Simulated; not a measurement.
# VPt2: further runs on the relaxed cell

One table from this session's results is given with a row withheld; the runs are named, their logs left out.

Computed with an electronic-structure code (DFT PBEsol, scalar-relativistic, plane waves, PAW, unless a step's input says otherwise).

1 further run of the same task is left out (set aside as unsound or not needed). Runs told in other sessions of the task aren't counted.

## The structure to begin with

It takes space group Immm (No. 71, orthorhombic). Conventional cell: a = 2.707 Å, b = 3.784 Å, c = 8.300 Å, α = 90.00°, β = 90.00°, γ = 90.00°. V (site symmetry mmm) is surrounded by 10 Pt at 2.68 to 2.82 Å and 2 V at 2.71 Å. Pt (site symmetry mm2) has 7 Pt at 2.67 to 2.76 Å and 5 V at 2.68 to 2.82 Å in its first shell of neighbours.

As a file:

```xyz
3
Lattice="-1.3537 1.8922 4.1501 1.3537 -1.8922 4.1501 1.3537 1.8922 -4.1501" Properties=species:S:1:pos:R:3 pbc="T T T"
V     0.0000    0.0000    0.0000
Pt    0.0000    0.0000    2.8156
Pt    0.0000    0.0000    5.4847
```

It is the result of an earlier relaxation at this level (volume 14.17 Å³/atom; gap on the mesh: none (metal)).

The first run:

The input, input.yaml:

```yaml
crystal:
  lattice:
    - [-1.3400428054, 1.8730881883, 4.1081942045]
    - [1.3400428054, -1.8730881883, 4.1081942045]
    - [1.3400428054, 1.8730881883, -4.1081942045]
  atoms:
    - { symbol: V, position: [0.0, 0.0, 0.0] }
    - { symbol: Pt, position: [0.3392157784, 0.3392157784, 0.0] }
    - { symbol: Pt, position: [0.6607842216, 0.6607842216, 0.0] }
basis:
  ecutwfc: 420
kpoints:
  mp_grid: { grid: [18, 18, 18] }
hamiltonian:
  xc: pbesol
scf:
  occupations: { method: gaussian, width: 0.1 }
output:
  forces: true
  stress: true
  eigenvalues: true
relax:
  adjacent_minimum: "off"
  f_tol: 0.01
  max_steps: 30
  cell: { stress_tol: 0.1, fix: [volume] }
```

Run with:

```bash
$ dft run input.yaml --threads 1 --pin off --max-ram 2560MiB --backend cpu --events-out ev --progress --plain --runs-dir out
```

Steps of the session up to this table: Point at V/V0 = 0.97; Point at V/V0 = 1.03; Point at V/V0 = 0.94; Volume × 1.06; Point at V/V0 = 0.91; Point at V/V0 = 1.10.

One of the session's tables, all rows but one given; the rest of the session is left out.

It belongs to the step «Equation of state». 

```
volume (Å³/atom)  energy above the lowest point (meV/atom)  pressure (GPa)
          12.898                                     119.7           33.05
          13.324                                      49.9           20.03
          13.749                                      11.7            9.12
          14.174                                       0.0            0.00
          14.599                                      10.5           -7.61
          15.025                                         ?               ?
          15.591                                     101.5          -20.75
```

Estimate the missing values for volume (Å³/atom) = 15.025.

Worked estimate for «energy above the lowest point (meV/atom)». A straight line through the neighbours (14.599, 10.5) and (15.591, 101.5) gives 10.5 + (101.5 − 10.5) × (15.025 − 14.599) / (15.591 − 14.599) = 49.6; a parabola fitted to 3 rows on both sides gives 38.2.

**Answer.** energy above the lowest point (meV/atom): 39.4; pressure (GPa): -13.95. In «energy above the lowest point (meV/atom)» the line misses by +10.2 and the parabola by -1.2.

Wall times with 3 atoms in the input, where recorded: PBEsol fixed-volume relaxation (6 runs), 2.5 to 3.1 min each on one thread of Arm Neoverse V2; PBEsol cell relaxation, 7.4 min on one thread of Arm Neoverse V1. Each time covers all that its run computed. The hosts were shared with other jobs. The program was a development build.
